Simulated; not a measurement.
EuNiGe3:

```
Eu Ge Ni
1.0
    -2.16576    2.16576    4.90648
     2.16576   -2.16576    4.90648
     2.16576    2.16576   -4.90648
Eu Ge Ni
1 3 1
Cartesian
  0.0000 0.0000 0.0160
  0.0000 0.0000 5.7228
  0.0000 2.1658 2.4275
  2.1658 0.0000 2.4275
  0.0000 0.0000 3.3947
```

The cell is a database's computed one.

* Program: an electronic-structure code
* Task: single point
* Functional: PBE
* Potentials or basis: built-in PAW
* Cutoff: 420 eV (not typed: the program's choice for these potentials)
* k mesh: 9 × 9 × 9
* Occupations: fermi-dirac, width 0.05 eV
* Spin: collinear spin, ferromagnetic start
* Starting moments: [7.0, 0.0, 0.0, 0.0, 1.0] μB

On this cell: pressure 1.8 GPa; largest force 0.114 eV/Å; net moment 6.75 μB per cell; site moments Eu +6.68; Ge -0.01; Ni -0.02 μB; band gap on the k mesh none (metal or under the smearing width).

The same run follows on a disturbed copy (atoms moved at random, drawn with an rms of 0.05 Å):

```xyz
5
Lattice="-2.1658 2.1658 4.9065 2.1658 -2.1658 4.9065 2.1658 2.1658 -4.9065" Properties=species:S:1:pos:R:3 pbc="T T T"
Eu    0.0285   -0.0123   -0.0031
Ge    0.0017    0.0566    5.7103
Ge    0.0587    2.1671    2.4693
Ge    2.1597    0.0393    2.4543
Ni   -0.0121   -0.0238    3.4261
```

Problem. What changes?

Solution. The energy (extrapolated to zero smearing) moves by +6.6 meV/atom; pressure 2.0 GPa; largest force 0.457 eV/Å; net moment 6.76 μB per cell; site moments Eu +6.67; Ge -0.01; Ni -0.02 μB; band gap on the k mesh none (metal or under the smearing width).

Forces in eV/Å, atoms in the order of the input:
```
Eu  -0.105  0.189  0.273
Ge   0.145 -0.251  0.354
Ge  -0.195 -0.119 -0.260
Ge   0.089 -0.043 -0.177
Ni   0.066  0.224 -0.189
```

Stress tensor (GPa, compression positive):
```
 1.68 -0.05  0.18
-0.05  1.85  0.41
 0.18  0.41  2.34
```

Caveats: spin-orbit coupling is left out, which moves the levels of the heavy elements; without U or exact exchange the f levels are misplaced, which can close gaps and shift moments and volumes.

Of two timed runs behind this (PBE single point; inputs of 5 atoms), the shorter took 1.8 min of wall time and the longer 9 min, on 2 threads of Arm Neoverse V1. Launch command: `dft run input.yaml --threads 2 --pin off --max-ram 5120MiB --backend cpu --events-out ev --progress --plain --runs-dir out`. The hosts were shared, and the program was a development build.
